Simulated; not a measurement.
Input and command of a calculation (plane waves; scalar-relativistic PAW potentials unless the input names others):

```yaml
crystal:
  lattice:
    - [2.9299980804, 0.0, 0.0]
    - [-1.4649990402, 2.5374527707, 0.0]
    - [0.0, 0.0, 4.79]
  atoms:
    - { symbol: Ag, position: [0.0103262407, 0.4302090636, 0.25] }
    - { symbol: Ag, position: [0.6666666667, 0.3333333333, 0.75] }
basis:
  ecutwfc: 420
kpoints:
  mp_grid: { grid: [18, 18, 10] }
hamiltonian:
  xc: pbe
scf:
  occupations: { method: fixed }
  max_iter: 80
output:
  forces: true
  eigenvalues: true
  stress: true
```

```bash
dft run input.yaml --threads 1 --pin off --max-ram 2560MiB --backend cpu --events-out ev --progress --plain --runs-dir out
```

Abridged log:
```
Basis set: ecut = 420 eV, 701 PW (Γ), exchange–correlation on 40×40×72 points (8 copies of the dense FFT grid, shifted against one another)
Bands: 23, of which v1, the nominal top of the filled ones, is band 19 counted from 1 (18 counted from 0)
Symmetry: 4 space group operations
k-points: 984 of 3240
SCF iter   1: F=—  HF=-15179.437137 eV  |F-HF|=—  |Δ(HF+E_count)|=         —  Δρ=1.29e-2  dr2=4.69e-2  ethr=1.77e-3  ⟨swp⟩=4.0  Hψ=76753  notcnv=0  defer=1601
SCF iter   2: F=—  HF=-15179.421900 eV  |F-HF|=—  |Δ(HF+E_count)|=   1.52e-2  Δρ=5.34e-3  dr2=6.36e-3  ethr=1.23e-4  ⟨swp⟩=2.5  Hψ=45008  notcnv=0  defer=1797
SCF iter   3: F=—  HF=-15179.419754 eV  |F-HF|=—  |Δ(HF+E_count)|=   2.15e-3  Δρ=2.21e-3  dr2=1.35e-3  ethr=1.67e-5  ⟨swp⟩=2.2  Hψ=40516  notcnv=0  defer=1803
SCF iter   4: F=—  HF=-15179.419372 eV  |F-HF|=—  |Δ(HF+E_count)|=   3.82e-4  Δρ=3.15e-4  dr2=1.04e-5  ethr=3.56e-6  ⟨swp⟩=2.0  Hψ=35329  notcnv=0  defer=1805
SCF iter   5: F=—  HF=-15179.419361 eV  |F-HF|=—  |Δ(HF+E_count)|=   1.19e-5  Δρ=4.15e-5  dr2=3.13e-7  ethr=2.75e-8  ⟨swp⟩=2.9  Hψ=41463  notcnv=0  defer=81
SCF iter   6: F=-15179.419360 eV  HF=-15179.419360 eV  |F-HF|=6.27e-9  |Δ(HF+E_count)|=   1.29e-7  Δρ=8.10e-6  dr2=6.27e-9  ethr=2.63e-10  ⟨swp⟩=6.1  Hψ=95187  notcnv=0
SCF 1 converged in 6 iterations: F = -15179.419360 eV  dr2 = 6.27e-9
SCF converged after 6 iterations
Free energy (F): -15179.419360 eV
Harris-Foulkes:  -15179.419360 eV  (|F-HF|=6.27e-9)
Internal energy: -15179.419360 eV  (E = F + TS)
E sigma→0 (E₀):  -15179.419360 eV
Fermi energy:    20.298524 eV
--- Forces (eV/Å), atoms counted from 1 ---
  atom   1  Ag     1.08595780     0.34303353     0.00000000
  atom   2  Ag    -1.08595780    -0.34303353     0.00000000
--- Stress (GPa, compression-positive) ---
       11.810406       1.036414       0.000000
        1.036414       7.901756       0.000000
        0.000000       0.000000       8.944310
  P = ⅓ Tr σ = 9.5522 GPa (95.522 kbar)
```

Problem. Find the fault.

Solution. The fault is fixed occupations on a metal: they fill the same number of bands at every k-point, while the true filling differs from point to point (scf.occupations: {"method": "gaussian", "width": 0.15} → {"method": "fixed"}, the first being the value of the sound run). Setting it back cures it. The log, from which this was withheld above, says: «WARN: a fill by count may have filled part of one level: at k-index 59 the highest filled band, 18.328873 eV, and the lowest empty band, 18.328873 eV, stand 0.000e0 eV apart, within the solve's uncertainty, 3.162e-4 eV. If they are one level, whatever splits it, however little, can move the result. A smearing (`scf.occupations.method` with a `width`) well over the split that the run's distortions make …» The run converged all the same, with an energy at zero smearing 638 meV/atom above the reference's, pressure 9.55 GPa, largest force 1.139 eV/Å, no gap on the mesh, so convergence alone doesn't show that an input is right. A reference run from the same start on usual settings converged with pressure 6.58 GPa, largest force 1.037 eV/Å, no gap on the mesh.

It took 41 s on 1 thread of Intel(R) Xeon(R) Platinum 8259CL CPU @ 2.50GHz (Skylake/Cascade Lake) (shared host), peak memory 0.8 GiB.